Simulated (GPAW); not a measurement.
GdIn3:

```
CELL_PARAMETERS angstrom
4.63934 0.00000 0.00000
0.00000 4.63934 0.00000
0.00000 0.00000 4.63934
ATOMIC_POSITIONS crystal
Gd 0.00000 0.00000 0.00000
In 0.50000 0.50000 0.00000
In 0.00000 0.50000 0.50000
In 0.50000 0.00000 0.50000
```

The cell comes from a database or a generator and needn't be the stable form of this composition.

| Item | Value |
| --- | --- |
| Program | GPAW 26.7.0 |
| Task | relaxation of cell and atoms |
| Functional | PBE |
| Dispersion | D4 |
| Potentials or basis | GPAW PAW data sets (gpaw-data 1.2.1) |
| Cutoff | 800 eV |
| Basis | pw |
| k mesh | 5 × 5 × 5 |
| Occupations | fermi-dirac, width 0.05 eV |
| Spin | collinear spin, ferromagnetic start |
| Starting moments | [7.0, 0.0, 0.0, 0.0] μB |

At the start: pressure -1.6 GPa; volume 24.96 Å³/atom.

Question: How do energy, volume and symmetry change on relaxing?

Answer: Over 3 steps the energy falls by 3.8 meV/atom and the volume is 24.21 Å³/atom (-3.0 %); space group Pm-3m (No. 221, to 0.05 Å); moment 6.91 μB per cell.

Step by step:
```csv
step,energy change (eV),largest force (eV/Å),pressure (GPa),volume (Å³)
1,0.0000,0.0000,-1.62,99.85
2,-0.0027,0.0000,-1.48,99.58
3,-0.0154,0.0000,0.08,96.85
```

Final structure:
```xyz
4
Lattice="4.5923 0.0000 0.0000 0.0000 4.5923 0.0000 0.0000 0.0000 4.5923" Properties=species:S:1:pos:R:3 pbc="T T T"
Gd    0.0000    0.0000    0.0000
In    2.2962    2.2962    0.0000
In    0.0000    2.2962    2.2962
In    2.2962    0.0000    2.2962
```

Caveat: one-centre terms of the f shell are cut off; each step starts from the last one's moments, so a moment once lost doesn't come back; the real-space grid changes only in steps as the cell moves; without U or exact exchange the f levels are misplaced, which can shift volumes; pairwise dispersion overbinds metals, which lowers pressure and volume.

Time and hardware: the PBE+D4 cell relaxation behind this (4 atoms in its input) took 3.4 min of wall time on one thread of Intel Xeon Platinum 8488C (Sapphire Rapids). The host was shared, so the time is rough.
